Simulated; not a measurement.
**A sublattice moved along a line in CsBr**

These are results of DFT LDA, scalar-relativistic, plane waves, PAW, not measurements. Settings: plane waves to 420 eV, k-mesh 6×6×6 (Γ-centred), Gaussian smearing 0.05 eV. Spin–orbit coupling is left out, which matters for the heavy elements here. No spin polarisation. Energies are free energies at this smearing, counted from the undisturbed cell; pressure is positive in compression.

Zero of the scan (relaxed at this level):

```
CELL_PARAMETERS angstrom
4.13902 0.00000 0.00000
0.00000 4.13902 0.00000
0.00000 0.00000 4.13902
ATOMIC_POSITIONS crystal
Cs 0.00000 0.00000 0.00000
Br 0.50000 0.50000 0.50000
```

Every Cs atom is moved by x along the Cartesian unit vector (0.000, 1.000, 0.000); the cell and all other atoms stay fixed.

```csv
x (Å),ΔE (meV/cell),force along x on the moved atoms (eV/Å),pressure (GPa),gap on the mesh (eV)
-0.5000,157.6,0.64,1.7,4.47
-0.2500,38.6,0.31,0.4,4.52
0.0000,0.0,0.00,0.0,4.53
0.0625,2.4,-0.08,0.0,4.53
0.1250,9.6,-0.15,0.1,4.52
0.1875,21.6,-0.23,0.2,4.52
0.3125,60.6,-0.39,0.7,4.51
0.3750,87.7,-0.47,1.0,4.50
0.4375,120.0,-0.56,1.3,4.49
```

By symmetry 0.5000 repeats -0.5000, -0.3750 repeats 0.3750, 0.2500 repeats -0.2500, -0.1250 repeats 0.1250 in energy, with the opposite slope along the path.

Run times: 9 of the runs behind this (LDA single point; inputs of 2 atoms) needed 2.4 to 5.3 s of wall time each (median 5.1 s), on one thread (processor not recorded). The program was a development build.
